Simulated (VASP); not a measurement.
CrN (Carlsbergite) under changes of volume

One of the cells (9.100 Å³/atom); the others are scaled copies at fixed shape and fractional positions:

```xyz
2
Lattice="0.0000 2.0877 2.0877 2.0877 0.0000 2.0877 2.0877 2.0877 0.0000" Properties=species:S:1:pos:R:3 pbc="T T T"
Cr    0.0000    0.0000    0.0000
N     2.0877    2.0877    2.0877
```

```yaml
Program: VASP 6.6.1
Functional: PBE
Potentials_or_basis: VASP PAW PBE potentials, release 64 (Cr_pv, N)
Cutoff: 520 eV
k_mesh: 11 × 11 × 11
Occupations: fermi-dirac, width 0.05 eV
Spin: collinear spin, ferromagnetic start
Starting_moments: "[3.0, 0.0] μB"
```

```csv
volume (Å³/atom),energy over the lowest point (meV/atom),pressure (GPa),moment (μB per cell)
8.386,21.54,14.8,2.22
8.564,7.55,9.4,2.31
8.743,0.00,3.7,2.36
9.100,?,?,?
9.278,6.17,-7.2,2.63
9.457,15.79,-10.9,2.67
```

Problem. What does the run at 9.100 Å³/atom give?

Solution. Energy over the lowest point 0.93 meV/atom; pressure -3.8 GPa; moment 2.55 μB per cell.

Worked out: A Birch-Murnaghan fit of order 3 (a polynomial in V^(-2/3)) to the other rows has its minimum at 8.92 Å³/atom with B0 = V·E''(V) = 207 GPa and B' = 6.9. It gives -0.01 meV/atom at 9.100 Å³/atom, against the run's 0.93, and -dE/dV = -3.9 GPa, against -3.8. A parabola through the other rows of the moment, of slope 0.425 μB per Å³/atom there, gives 2.53 μB, against the run's 2.55.

Energies are extrapolated to zero smearing.

Caveats: a cell with one magnetic atom can't hold antiferromagnetic order, which such compounds often take.

Time and hardware: 6 timed runs behind this (PBE equation of state; inputs of 2 atoms) took 28 to 42 s of wall time each (median 30 s), on one MPI rank of Intel Xeon Platinum 8488C (Sapphire Rapids). Launch command: `mpirun -np 1 vasp_std > vasp.out`. The hosts were shared, so the times are rough.
